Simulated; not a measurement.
## NiS: the effect of functional

Crystal: NiS.

```xyz
4
Lattice="3.3787 0.0000 0.0000 -1.6894 2.9260 0.0000 0.0000 0.0000 5.2678" Properties=species:S:1:pos:R:3 pbc="T T T"
Ni    0.0000    0.0000    2.6339
Ni    0.0000    0.0000    0.0000
S     1.6894    0.9753    3.9509
S     0.0000    1.9507    1.3170
```

The cell isn't the ideal one: volume scaled by 0.96.

Alike in all runs:

* Program: an electronic-structure code
* Task: single point
* Potentials or basis: all-electron LAPW, scalar-relativistic
* Basis error allowed: 0.002 eV/atom
* k mesh: 9 × 9 × 5
* Occupations: fermi-dirac, width 0.05 eV
* Spin: collinear spin, ferromagnetic start
* Starting moments: [1.0, 1.0, 0.0, 0.0] μB

| functional | cutoff | gap on the mesh (eV) | pressure (GPa) |
| --- | --- | --- | --- |
| LDA | 254 eV (chosen from the basis error) | none | -7.5 |
| PBEsol | 253 eV (chosen from the basis error) | ? | ? |
| r2SCAN | 253 eV (chosen from the basis error) | 0.69 | 10.5 |

What does the run with functional PBEsol give?

gap on the mesh none; pressure -3.1 GPa.

Caveats: the starting moments weren't kept; an odd mesh through Γ misses points on the zone boundary, where band edges often lie (some runs).

A gap of «none» marks a metal or a gap under the smearing width.

Wall times with 4 atoms in the input: LDA single point, 11 s; PBEsol single point, 11 s; r2SCAN single point, 2 min. They ran on 4 threads of Intel Xeon at 2.6 GHz (Ice Lake). The times give a sense of scale, and aren't a controlled comparison. The hosts were shared, so the times are rough. The program was a development build.
